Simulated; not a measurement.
# LaS (rocksalt): a single-point run

Wanted: a converged single-point run for LaS (rocksalt), and a check of what comes out. The structure is shown as the input types it.

Method: DFT r2SCAN, scalar-relativistic, plane waves, PAW.

1 further run of the same task is left out (it didn't finish).

**Experimental background.**

Synchrotron X-ray diffraction on LaS powder at ambient pressure gives a cubic lattice constant of 5.852 Å [5]. A polycrystalline, partly amorphous film about 1 micron thick, grown on Si(100) by pulsed laser deposition at 100 °C, gives 5.863 ± 0.007 Å by X-ray diffraction, which its source calls close to the bulk value of 5.857 ± 0.002 Å [4]. The powder value is the better reference for the bulk crystal. Compiled densities are 5.61 g/cm³ (X-ray, from work of 1964) [7], 5.75 g/cm³ [6] and 5.86 g/cm³ (X-ray, from work of 1957) [8]. The powder lattice constant implies about 5.7 g/cm³, so the first is about 1% low and the last, about 3% high, is doubtful. The compiled linear thermal expansion coefficient is 11.6 × 10⁻⁶ /K at room temperature [3]. Under pressure, powder in a diamond anvil cell transforms from the NaCl type to the CsCl type at 27–28 GPa, as seen by synchrotron diffraction [5].

Raman scattering at 295 K, excited at 488 nm in a polycrystalline film on InP(100), shows a disorder-induced acoustic peak at about 86 cm⁻¹ and a shoulder at about 108 cm⁻¹ [4]. With the help of neutron-measured phonon dispersion, the peak is assigned primarily to transverse and longitudinal acoustic phonons at X and K, and the shoulder mainly to those at L [4]. Both therefore belong beside calculated zone-boundary acoustic frequencies, not zone-centre modes. Reference works give a standard formation enthalpy of −456.0 kJ/mol [1, 2], a standard entropy of 73.2 J/(mol K) [2] and a molar heat capacity of 59.0 J/(K mol) at 298.15 K [1]. The heat capacity is doubtful, as it lies well above the Dulong–Petit limit of roughly 50 J/(K mol) for two atoms per formula unit, and LaS has no 4f electrons to account for the excess. Rare-earth monosulfides can depart from 1:1 stoichiometry, and these compiled figures are not fine tests of a calculation.

Sources

[1] a printed reference work, on standard thermochemical properties of inorganic substances
[2] a printed reference work, on standard thermodynamic properties of inorganic substances
[3] a printed reference work, on thermal expansion coefficients of inorganic crystals
[4] "Rare-earth monosulfides as durable and efficient cold cathodes" (2011, arXiv:1107.2547)
[5] "Elastic constants and high-pressure structural transitions in lanthanum monochalcogenides from experiment and theory" (2007, arXiv:cond-mat/0701778)
[6] a printed reference work, on gas porosity and non-metallic inclusions in castings
[7] a printed reference work, on densities of silicides, phosphides and sulfides
[8] a printed reference work, on densities of refractory silicides, phosphides and sulfides

The runs below aren't set against these values.

### 1 Starting point

Symmetry: Fm-3m, No. 225, cubic system. Conventional cell: a = 5.889 Å, b = 5.889 Å, c = 5.889 Å, α = 90.00°, β = 90.00°, γ = 90.00°. La (site symmetry m-3m) is surrounded by 6 S at 2.94 Å. S (site symmetry m-3m) is surrounded by 6 La at 2.94 Å.

As a file:

```cif
data_structure
_symmetry_space_group_name_H-M 'P 1'
_symmetry_Int_Tables_number 1
_cell_length_a 4.1639
_cell_length_b 4.1639
_cell_length_c 4.1639
_cell_angle_alpha 60.000
_cell_angle_beta 60.000
_cell_angle_gamma 60.000
_cell_volume 51.05
loop_
_atom_site_label
_atom_site_type_symbol
_atom_site_fract_x
_atom_site_fract_y
_atom_site_fract_z
_atom_site_occupancy
La1 La 0.50000 0.50000 0.50000 1
S1 S 0.00000 0.00000 0.00000 1
```

### 2 The calculation

File input.yaml:

```yaml
crystal:
  lattice:
    - [0.0, 2.9443048264, 2.9443048264]
    - [2.9443048264, 0.0, 2.9443048264]
    - [2.9443048264, 2.9443048264, 0.0]
  atoms:
    - { symbol: La, position: [0.5, 0.5, 0.5] }
    - { symbol: S, position: [0.0, 0.0, 0.0] }
basis:
  ecutwfc: 500
  ecutrho_ratio: 4
kpoints:
  mp_grid: { grid: [1, 1, 1] }
hamiltonian:
  xc: r2scan
scf:
  occupations: { method: gaussian, width: 0.05 }
  max_iter: 100
output:
  forces: true
  stress: true
```

The run is started by

```bash
> dft run input.yaml --threads 2 --pin off --max-ram 2662MiB --backend cpu --events-out ev --progress --plain --runs-dir out
```

What happens when this is run?

This run ends as converged. It gives a pressure of 25 GPa, which is large; a structure far from rest gives such values too, whatever the setting.

The suspect setting: kpoints.mp_grid.grid is [1, 1, 1]. The zone is sampled at a single point, which suits only large cells or molecules.

Run again and compare: set kpoints.mp_grid.grid to [10, 10, 10].

One of the runs behind this, the r2SCAN single point (2 atoms in its input), took 1.5 s of wall time on 2 threads of Intel Xeon 6975P-C (Granite Rapids), with a peak memory of 0.56 GiB. The host was shared with other jobs. The program was a development build.
